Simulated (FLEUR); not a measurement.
# CuCl (P6_3mc) in FLEUR: notebook

One crystal, CuCl, is run at these levels: PBEsol; tasks: equation of state.

Everything below comes from runs of FLEUR MaX-R8.1 (later development tree). Logs are shortened: lines on timing, memory, paths and dates and some standing lists are left out, and cuts for length are marked.

### Step 1. Starting point

Symmetry: P6_3mc, No. 186, hexagonal system. The conventional cell has a = 3.910 Å, b = 3.910 Å, c = 6.420 Å, α = 90.00°, β = 90.00°, γ = 120.00°. Around Cu (site symmetry 3m) lie 4 Cl at 2.38 to 2.47 Å. Cl (site symmetry 3m) is surrounded by 4 Cu at 2.38 to 2.47 Å.

### Step 2. Equation of state, PBEsol, 19.98 Å³/atom (volume scaled by 0.94)

Contents of inp.xml:

```xml
<?xml version="1.0" encoding="UTF-8" standalone="no"?>
<fleurInput fleurInputVersion="0.39">
   <comment>
      CuCl                                                                                                
   </comment>
   <calculationSetup>
      <cutoffs Kmax="5.19" Gmax="16.1" GmaxXC="16.1" numbands="0"/>
      <scfLoop itmax="60" minDistance="0.00001" maxIterBroyd="15" imix="Anderson" alpha="0.05" precondParam="0.0" spinf="2.0" sdNocoIR="T"/>
      <coreElectrons ctail="T" frcor="F" kcrel="0" coretail_lmax="0"/>
      <xcFunctional name="PBEs" relativisticCorrections="F"/>
      <magnetism jspins="1"/>
      <soc l_soc="F" theta="0.0" phi="0.0" spav="F"/>
      <expertModes spex="0" secvar="F"/>
      <geometryOptimization l_f="F" forcealpha="1.0" forcemix="BFGS" epsdisp="0.00001" epsforce="0.00001"/>
      <ldaU l_linMix="F" mixParam="0.05" spinf="1.0"/>
   </calculationSetup>
   <cell>
      <bzIntegration valenceElectrons="52.0" mode="hist" fermiSmearingEnergy="0.00183747">
         <kPointListSelection listName="default-1"/>
         <!-- k-points included here -->
         <xi:include xmlns:xi="http://www.w3.org/2001/XInclude" href="kpts.xml"> </xi:include>
      </bzIntegration>
      <!-- symmetry operations included here -->
      <xi:include xmlns:xi="http://www.w3.org/2001/XInclude" href="sym.xml"> </xi:include>
      <bulkLattice scale="0.9795861087">
         <bravaisMatrix>
            <row-1>    7.3888291471859997     0.0000000000000000     0.0000000000000000</row-1>
            <row-2>   -3.6944145735929999     6.3989137456913605     0.0000000000000000</row-2>
            <row-3>    0.0000000000000000     0.0000000000000000    12.1320417199319994</row-3>
         </bravaisMatrix>
      </bulkLattice>
   </cell>
   <atomSpecies>
      <species name="Copper (Cu)" element="Cu" atomicNumber="29">
         <mtSphere radius="2.14" gridPoints="731" logIncrement="0.017"/>
         <atomicCutoffs lmax="9" lnonsphr="9"/>
         <electronConfig flipSpins="F">
            <coreConfig>(1s1/2) (2s1/2) (2p1/2) (2p3/2)</coreConfig>
            <valenceConfig>(3s1/2) (3p1/2) (3p3/2) (4s1/2) (3d3/2) (3d5/2)</valenceConfig>
            <stateOccupation state="(4s1/2)" spinUp="0.500000" spinDown="0.500000"/>
         </electronConfig>
         <energyParameters s="4" p="4" d="3" f="4"/>
         <lo type="SCLO" l="0" n="3" eDeriv="0"/>
         <lo type="SCLO" l="1" n="3" eDeriv="0"/>
         <lo type="SCLO" l="1" n="3" eDeriv="1"/>
         <lo type="SCLO" l="2" n="3" eDeriv="2"/>
         <lo type="SCLO" l="3" n="4" eDeriv="2"/>
      </species>
      <species name="Chlorine (Cl)" element="Cl" atomicNumber="17">
         <mtSphere radius="1.89" gridPoints="645" logIncrement="0.018"/>
         <atomicCutoffs lmax="8" lnonsphr="8"/>
         <electronConfig flipSpins="F">
            <coreConfig>(1s1/2) (2s1/2) (2p1/2) (2p3/2)</coreConfig>
            <valenceConfig>(3s1/2) (3p1/2) (3p3/2)</valenceConfig>
            <stateOccupation state="(3p1/2)" spinUp="0.833333" spinDown="0.833333"/>
            <stateOccupation state="(3p3/2)" spinUp="1.666667" spinDown="1.666667"/>
         </electronConfig>
         <energyParameters s="3" p="3" d="3" f="4"/>
         <lo type="SCLO" l="0" n="3" eDeriv="2"/>
         <lo type="SCLO" l="1" n="3" eDeriv="2"/>
         <lo type="SCLO" l="2" n="3" eDeriv="2"/>
         <lo type="SCLO" l="3" n="4" eDeriv="2"/>
      </species>
   </atomSpecies>
   <atomGroups>
      <atomGroup species="Copper (Cu)">
         <relPos label="                   1">-1.000/3.000 1.000/3.000 1.000/2.000</relPos>
         <relPos label="                   2">1.000/3.000 -1.000/3.000 .0000000000</relPos>
         <force calculate="T" relaxXYZ="TTT"/>
      </atomGroup>
      <atomGroup species="Chlorine (Cl)">
         <relPos label="                   3">-1.000/3.000 1.000/3.000 -.1150000000</relPos>
         <relPos label="                   4">1.000/3.000 -1.000/3.000 .3850000000</relPos>
         <force calculate="T" relaxXYZ="TTT"/>
      </atomGroup>
   </atomGroups>
   <output dos="F" band="F" slice="F">
      <checks vchk="F" cdinf="F"/>
      <bandDOS minEnergy="-.5*Htr" maxEnergy="0.5*Htr" sigma="0.015" storeEVData="T"/>
      <vacuumDOS vacdos="F" integ="F" star="F" nstars="0" locx1="0.0" locy1="0.0" locx2="0.0" locy2="0.0" nstm="0" tworkf="0.0"/>
      <unfoldingBand unfoldBand="F" supercellX="1" supercellY="1" supercellZ="1"/>
      <plotting iplot="0" polar="F">
         <plot TwoD="T" vec1="  1.0  0.0  0.0" vec2="  0.0  1.0  0.0" vec3="  0.0  0.0  1.0" zero="  0.0  0.0  0.0" file="plot"/>
      </plotting>
      <chargeDensitySlicing numkpt="0" minEigenval="0.0" maxEigenval="0.0" nnne="0" pallst="F"/>
      <specialOutput eonly="F"/>
      <moessbauerParams electricFieldGradient="T" isomerShift="T" coreHyperfine="T" valenceHyperfine="T"/>
      <magneticCircularDichroism mcd="F" energyLo="-10.0" energyUp="0.0"/>
   </output>
  <!-- We include the file relax.xml here to enable relaxations (see documentation) -->
  <xi:include xmlns:xi="http://www.w3.org/2001/XInclude" href="relax.xml"> <xi:fallback/> </xi:include>
</fleurInput>
```

Potentials or basis: all-electron, FLAPW.

The run is started by

```sh
$ inpgen -f crystal.txt -profile fastHighL
$ # inp.xml edited to the form shown
$ mpirun -n 4 fleur_MPI -pe_per_kpt 1
```

What it wrote:

```text
Welcome to FLEUR        (www.flapw.de)
      MaX-Release 8.1          (www.max-centre.eu)

 ========== k-point set info ==========
 Selected k-point list: default-1
 k-point list type: mesh
 8 x 8 x 4
 Number of k points: 30

 ------------Calculation Setup---------------------------
 Number of MPI-tasks      :            4
 Number of PE/node        :            4
 Number of OMP-threads    :            1
 Using exactly            1  PE per kpt
 k-points in parallel     :            4
 pe's per k-point         :            1
 No of k-point loops      :            7
 Info/Warning             : your k-point parallelism is not fully load-balanced
 Using exactly            1  PE per kpt
 Using exactly            1  PE per kpt
 Using exactly            1  PE per kpt
 Eigenvalue solver        :       lapack
 Number of basis functions:         1440
 Approximate size of matrices (H+S) per k-point:         0.062 GB
 --------------------------------------------------------
 Iteration:     1   Distance:       9.40780522 me/bohr^3
 Iteration:     2   Distance:       6.89271874 me/bohr^3
 Iteration:     3   Distance:       3.68046543 me/bohr^3
 Iteration:     4   Distance:       3.70755140 me/bohr^3
 Iteration:     5   Distance:       1.38155682 me/bohr^3
 Iteration:     6   Distance:       0.73363906 me/bohr^3
 Iteration:     7   Distance:       0.55007203 me/bohr^3
 Iteration:     8   Distance:       0.04747136 me/bohr^3
 Iteration:     9   Distance:       0.04652549 me/bohr^3
 Iteration:    10   Distance:       0.00608538 me/bohr^3
 Iteration:    11   Distance:       0.00538846 me/bohr^3
 Iteration:    12   Distance:       0.00174427 me/bohr^3
 Iteration:    13   Distance:       0.00022750 me/bohr^3
 Iteration:    14   Distance:       0.00020840 me/bohr^3
 Iteration:    15   Distance:       0.00006390 me/bohr^3
 Iteration:    16   Distance:       0.00005054 me/bohr^3
 Iteration:    17   Distance:       0.00002578 me/bohr^3
 Iteration:    18   Distance:       0.00000788 me/bohr^3

 ********************************************************************
 Run finished successfully
 Stop message:
   all done
 ********************************************************************
```

It took 2.8 min on 4 MPI ranks of Intel Xeon 6975P-C (Granite Rapids), shared host.

Results:

| Quantity | Value |
| --- | --- |
| Free energy | -115078.8941 eV |
| Band gap on the k mesh | 0.44 eV, direct |
| Valence electrons inside the program's atomic spheres | Cu 17.65; Cl 4.66 (radii Cu 2.14, Cl 1.89 bohr) |

### Step 3. Equation of state, PBEsol, 20.40 Å³/atom (volume scaled by 0.96)

inp.xml: that of step 2 with these lines changed.

```diff
@@ -24,3 +24,3 @@
       <xi:include xmlns:xi="http://www.w3.org/2001/XInclude" href="sym.xml"> </xi:include>
-      <bulkLattice scale="0.9795861087">
+      <bulkLattice scale="0.9864848297">
          <bravaisMatrix>
```

Potentials or basis: all-electron, FLAPW.

The run is started by

```sh
$ inpgen -f crystal.txt -profile fastHighL
$ # inp.xml edited to the form shown
$ mpirun -n 4 fleur_MPI -pe_per_kpt 1
```

Wall time 3.1 min (4 MPI ranks of Intel Xeon 6975P-C (Granite Rapids), shared host).

It converged, with:

```
Free energy                                           : -115078.8503 eV
Band gap on the k mesh                                : 0.40 eV, direct
Valence electrons inside the program's atomic spheres : Cu 17.64; Cl 4.65 (radii Cu 2.14, Cl 1.89 bohr)
```

### Step 4. Equation of state, PBEsol, 20.83 Å³/atom (volume scaled by 0.98)

inp.xml: that of step 3 with these lines changed.

```diff
@@ -24,3 +24,3 @@
       <xi:include xmlns:xi="http://www.w3.org/2001/XInclude" href="sym.xml"> </xi:include>
-      <bulkLattice scale="0.9864848297">
+      <bulkLattice scale="0.9932883884">
          <bravaisMatrix>
```

The run is started by

```sh
$ inpgen -f crystal.txt -profile fastHighL
$ # inp.xml edited to the form shown
$ mpirun -n 4 fleur_MPI -pe_per_kpt 1
```

Wall time 3.1 min (4 MPI ranks of Intel Xeon 6975P-C (Granite Rapids), shared host).

It converged, with:

```
Free energy                                           : -115078.7982 eV
Band gap on the k mesh                                : 0.37 eV, direct
Valence electrons inside the program's atomic spheres : Cu 17.62; Cl 4.65 (radii Cu 2.14, Cl 1.89 bohr)
```

### Step 5. Equation of state, PBEsol, 21.25 Å³/atom

inp.xml: that of step 4 with these lines changed.

```diff
@@ -24,3 +24,3 @@
       <xi:include xmlns:xi="http://www.w3.org/2001/XInclude" href="sym.xml"> </xi:include>
-      <bulkLattice scale="0.9932883884">
+      <bulkLattice scale="1.0000000000">
          <bravaisMatrix>
```

The run is started by

```sh
$ inpgen -f crystal.txt -profile fastHighL
$ # inp.xml edited to the form shown
$ mpirun -n 4 fleur_MPI -pe_per_kpt 1
```

It took 3.7 min on 4 MPI ranks of Intel Xeon 6975P-C (Granite Rapids), shared host.

Results (log left out):

* Free energy: -115078.7390 eV
* Band gap on the k mesh: 0.34 eV, direct
* Valence electrons inside the program's atomic spheres: Cu 17.61; Cl 4.64 (radii Cu 2.14, Cl 1.89 bohr)

### Step 6. Equation of state, PBEsol, 21.68 Å³/atom (volume scaled by 1.02)

inp.xml: that of step 5 with these lines changed.

```diff
@@ -24,3 +24,3 @@
       <xi:include xmlns:xi="http://www.w3.org/2001/XInclude" href="sym.xml"> </xi:include>
-      <bulkLattice scale="1.0000000000">
+      <bulkLattice scale="1.0066227096">
          <bravaisMatrix>
```

Potentials or basis: all-electron, FLAPW.

The run is started by

```sh
$ inpgen -f crystal.txt -profile fastHighL
$ # inp.xml edited to the form shown
$ mpirun -n 4 fleur_MPI -pe_per_kpt 1
```

Wall time 3.6 min (4 MPI ranks of Intel Xeon 6975P-C (Granite Rapids), shared host).

It converged, with:

```yaml
Free_energy: -115078.6737 eV
Band_gap_on_the_k_mesh: 0.31 eV, direct
Valence_electrons_inside_the_program's_atomic_spheres: Cu 17.60; Cl 4.64 (radii Cu 2.14, Cl 1.89 bohr)
```

### Step 7. Equation of state, PBEsol, 22.10 Å³/atom (volume scaled by 1.04)

inp.xml: that of step 6 with these lines changed.

```diff
@@ -24,3 +24,3 @@
       <xi:include xmlns:xi="http://www.w3.org/2001/XInclude" href="sym.xml"> </xi:include>
-      <bulkLattice scale="1.0066227096">
+      <bulkLattice scale="1.0131594038">
          <bravaisMatrix>
```

The run is started by

```sh
$ inpgen -f crystal.txt -profile fastHighL
$ # inp.xml edited to the form shown
$ mpirun -n 4 fleur_MPI -pe_per_kpt 1
```

Wall time 3.8 min (4 MPI ranks of Intel Xeon 6975P-C (Granite Rapids), shared host).

It converged, with:

| Property | Result |
| --- | --- |
| Free energy | -115078.6031 eV |
| Band gap on the k mesh | 0.29 eV, direct |
| Valence electrons inside the program's atomic spheres | Cu 17.59; Cl 4.63 (radii Cu 2.14, Cl 1.89 bohr) |

### Step 8. Equation of state, PBEsol, 22.53 Å³/atom (volume scaled by 1.06)

inp.xml: that of step 7 with these lines changed.

```diff
@@ -24,3 +24,3 @@
       <xi:include xmlns:xi="http://www.w3.org/2001/XInclude" href="sym.xml"> </xi:include>
-      <bulkLattice scale="1.0131594038">
+      <bulkLattice scale="1.0196128224">
          <bravaisMatrix>
```

The run is started by

```sh
$ inpgen -f crystal.txt -profile fastHighL
$ # inp.xml edited to the form shown
$ mpirun -n 4 fleur_MPI -pe_per_kpt 1
```

Run time: 4 min. Hardware: 4 MPI ranks of Intel Xeon 6975P-C (Granite Rapids), shared host.

The run converged. Its results:

```yaml
Free_energy: -115078.5280 eV
Band_gap_on_the_k_mesh: 0.27 eV, direct
Valence_electrons_inside_the_program's_atomic_spheres: Cu 17.58; Cl 4.63 (radii Cu 2.14, Cl 1.89 bohr)
```

### Step 9. Equation of state, PBEsol

Potentials or basis: all-electron, FLAPW.

This step only gathers the single runs of the series.

What came out:

| Property | Result |
| --- | --- |
| Equilibrium volume | 18.59 Å³/atom (rough: see the caveat) |
| Bulk modulus at fixed shape and positions | 62 GPa (rough) |

Energy against volume, from the lowest point:
| volume (Å³/atom) | energy (meV/atom) |
| --- | --- |
| 19.975 | 0.00 |
| 20.400 | 10.96 |
| 20.825 | 23.98 |
| 21.250 | 38.77 |
| 21.675 | 55.10 |
| 22.100 | 72.75 |
| 22.525 | 91.53 |

Caveat: the minimum lies near or beyond the end of the volumes run; the cell was scaled at fixed shape and fractional positions, which overstates the stiffness of a crystal with free parameters, most of all of layers and chains; the run has no spin polarisation.
